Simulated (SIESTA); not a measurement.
NbRh under changes of volume

One of the cells (15.249 Å³/atom); the others are scaled copies at fixed shape and fractional positions:

```xyz
4
Lattice="4.5100 0.0000 0.0000 0.0000 2.8130 0.0000 0.0000 0.0000 4.8080" Properties=species:S:1:pos:R:3 pbc="T T T"
Rh    3.3825    1.4065    1.5770
Rh    1.1275    1.4065    3.2310
Nb    3.3825    0.0000    3.9329
Nb    1.1275    0.0000    0.8751
```

| Quantity | Value |
| --- | --- |
| Program | SIESTA 5.4.2 |
| Functional | LDA |
| Potentials or basis | PseudoDojo 0.4 standard (LDA files) |
| Basis | DZP (energy shift 0.003 Ry; two zetas on semicore shells) |
| Grid cutoff | 800 Ry |
| Energy shift | 0.003 Ry |
| k mesh | 6 × 9 × 6 |
| Occupations | fermi-dirac, width 0.05 eV |
| Spin | no spin polarisation |

| volume (Å³/atom) | energy over the lowest point (meV/atom) | pressure (GPa) | largest force (eV/Å) |
| --- | --- | --- | --- |
| 14.334 | 48.86 | 18.2 | 0.741 |
| 14.639 | 20.81 | 11.5 | 0.713 |
| 14.944 | 4.93 | 5.4 | 0.688 |
| 15.249 | 0.00 | -0.1 | 0.666 |
| 15.554 | 4.99 | -5.0 | 0.642 |
| 15.859 | ? | ? | ? |
| 16.164 | 40.56 | -13.3 | 0.604 |

Q: What does the run at 15.859 Å³/atom give?

A: Energy over the lowest point 18.81 meV/atom; pressure -9.4 GPa; largest force 0.621 eV/Å.

Worked out: A Birch-Murnaghan fit of order 3 (a polynomial in V^(-2/3)) to the other rows has its minimum at 15.24 Å³/atom with B0 = V·E''(V) = 259 GPa and B' = 4.3 at fixed shape and positions, which overstates the stiffness. It gives 18.78 meV/atom at 15.859 Å³/atom, against the run's 18.81, and -dE/dV = -9.4 GPa, against -9.4.

Energies are extrapolated to zero smearing.

Caveats: the basis of atomic orbitals isn't converged, which shifts pressures, moduli and gaps.

Timing: 7 timed runs behind this (LDA single point; inputs of 4 atoms) took 2.5 to 2.9 min of wall time each (median 2.6 min), on one thread of Arm Neoverse V2. Launch command of the longest: `siesta < NbRh.fdf > NbRh.out 2>&1`. The hosts were shared, so the times are rough.
